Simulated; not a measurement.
PbS: energy above lowest point against volume scale

Results calculated with an electronic-structure code, not measured. Free energy against uniform scaling of the volume at fixed shape and fractions; periodic cell, basis, potentials, k mesh and filling as listed.

The cell before it is scaled or strained (space group R3m, No. 160):
```
PbS
1.0
      2.1127     1.2197     3.4519
     -2.1127     1.2197     3.4519
      0.0000    -2.4395     3.4519
Pb S
1 1
Direct
  0.98057 0.98057 0.98057
  0.47504 0.47504 0.47504
```

Settings of every row: functional r2SCAN; dispersion none; potentials PAW; wave cutoff 462.59 eV; density cutoff 1850.4 eV; k mesh 6x6x6; k shift 0x0x0; occupations fixed; smearing width 0 eV; spin none.

Limits: coarse k mesh, up to 40 meV an atom off; cutoff under the advised one; no spin-orbit coupling, which can matter with elements this heavy; the cell comes from a prototype or a list of computed structures and needn't be the stable phase.

```csv
row,volume scale,V (Å³/atom),energy above lowest point (meV/atom)
1,0.9,24.017,57
2,0.925,24.684,30.4
3,0.95,25.352,12.8
4,0.975,26.019,3
5,1,26.686,0
6,1.025,27.353,?
7,1.05,28.02,11.3
8,1.075,28.687,24.2
9,1.1,29.355,41.1
```

Question: what energy above lowest point should row 6 give?

Worked fit of energy above lowest point. Take u = (V_r/V)^(2/3) − 1 with V_r = 26.352 Å³ an atom, which is twice the finite (Eulerian) strain; such expansions in the strain, on which the Birch-Murnaghan equation of state is built, carry the rest volume and the bulk modulus. The shown rows have u = 0.06381, 0.04456, 0.02613, 0.00851, -0.00836, -0.04009, -0.05503, -0.06942. Least squares give energy above lowest point = 0.7 + 173.8 × u + 10998 × u² + 1607 × u³ meV/atom; a parabola predicts inner rows, each left out in turn, worse (root mean square 0.11 against 0.031 meV/atom). All shown rows lie on it to the printed digit. Its lowest point lies at u = -0.0079, or V = 26.67 Å³ an atom, and the curvature there gives the bulk modulus at fixed shape and fractions, B = (4/9)(1 + u)² E″(u)/V = 57.6 GPa. Letting shape and atoms relax would as a rule lower it, by much in layered, chain or molecular crystals. The withheld row has u = -0.02455, so the fit gives 0.7 + 173.8 × (-0.02455) + 10998 × (-0.02455)² + 1607 × (-0.02455)³ = 3.0 meV/atom.

The calculation gave 3 meV/atom. The fit meets it to the printed digit.

Run times: 9 timed runs behind this (inputs of 2 atoms) took 3.9 to 5.9 s of wall time each (median 5 s), on one thread of Arm Neoverse V1. The hosts were shared, so the times are rough. The program was a development build.
